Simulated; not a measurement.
Crystal: TePd.

```
Te Pd
1.0
     4.15210    0.00000    0.00000
    -2.07605    3.59582    0.00000
     0.00000    0.00000    5.67190
Te Pd
2 2
Cartesian
  2.0761 1.1986 4.2539
  0.0000 2.3972 1.4180
  0.0000 0.0000 2.8359
  0.0000 0.0000 0.0000
```

```yaml
Program: an electronic-structure code
Task: single point
Functional: PBEsol
Potentials_or_basis: built-in PAW
Cutoff: "420 eV (not typed: the program's choice for these potentials)"
k_mesh: 7 × 7 × 5
Occupations: fermi-dirac, width 0.05 eV
Spin: no spin polarisation
```

On this cell: pressure -0.7 GPa; largest force under 0.003 eV/Å; band gap on the k mesh none (metal or under the smearing width).

The same run follows on a disturbed copy (atoms moved at random, drawn with an rms of 0.05 Å):

```
Te Pd
1.0
     4.15210    0.00000    0.00000
    -2.07605    3.59582    0.00000
     0.00000    0.00000    5.67190
Te Pd
2 2
Direct
  0.66944 0.33727 0.74893
  0.33547 0.66746 0.24351
  0.01528 0.01172 0.50876
  0.98641 0.00465 0.00052
```

What does the disturbed cell give?

The energy (extrapolated to zero smearing) moves by +6.3 meV/atom; pressure -0.5 GPa; largest force 0.426 eV/Å; band gap on the k mesh none (metal or under the smearing width).

Forces on the atoms (eV/Å):
```
Te  -0.036  0.077  0.031
Te  -0.125  0.075  0.242
Pd  -0.055 -0.102 -0.410
Pd   0.215 -0.050  0.137
```

Stress tensor (GPa, compression positive):
```
-0.06  0.18  0.01
 0.18 -0.23 -0.01
 0.01 -0.01 -1.11
```

Caveats: the PAW data sets come from PBE, with cores solved anew for the run's functional, which leaves a small shift of forces and pressure.

Of two timed runs behind this (PBEsol single point; inputs of 4 atoms), the shorter took 2.5 s of wall time and the longer 21 s, on one thread of Intel Xeon at 2.3 GHz. Launch command: `dft run input.yaml --threads 1 --pin off --max-ram 3584MiB --backend cpu --events-out ev --progress --plain --runs-dir out`. The hosts were shared, and the program was a development build.
